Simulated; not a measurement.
MgSe: the effect of functional

The system is MgSe.

```
Se Mg
1.0
     0.00000    2.98859    2.98859
     2.98859    0.00000    2.98859
     2.98859    2.98859    0.00000
Se Mg
1 1
Direct
  0.75000 0.75000 0.75000
  0.00000 0.00000 0.00000
```

The cell comes from a database or a generator and needn't be the stable form of this composition.

The cell isn't the ideal one: volume scaled by 1.02.

Alike in all runs:

```yaml
Program: an electronic-structure code
Task: single point
Potentials_or_basis: all-electron LAPW, scalar-relativistic
Basis_error_allowed: 0.001 eV/atom
k_mesh: 8 × 8 × 8
Occupations: fermi-dirac, width 0.05 eV
Spin: no spin polarisation
```

```tsv
functional	cutoff	gap on the mesh (eV)	pressure (GPa)
LDA	222 eV (chosen from the basis error)	?	?
PBEsol	222 eV (chosen from the basis error)	2.44	-0.9
r2SCAN	221 eV (chosen from the basis error)	3.27	-0.7
```

Question: What does the run with functional LDA give?

Answer: gap on the mesh 2.32 eV; pressure -2.4 GPa.

Runs at the PBE level aren't shown here.

Wall-clock times with 2 atoms in the input: LDA single point, 8.1 s; r2SCAN single point, 12 s; PBEsol single point, 12 s. They ran on one thread of Intel Xeon at 2.7 GHz. The times give a sense of scale, and aren't a controlled comparison. The hosts were shared, and the program was a development build.
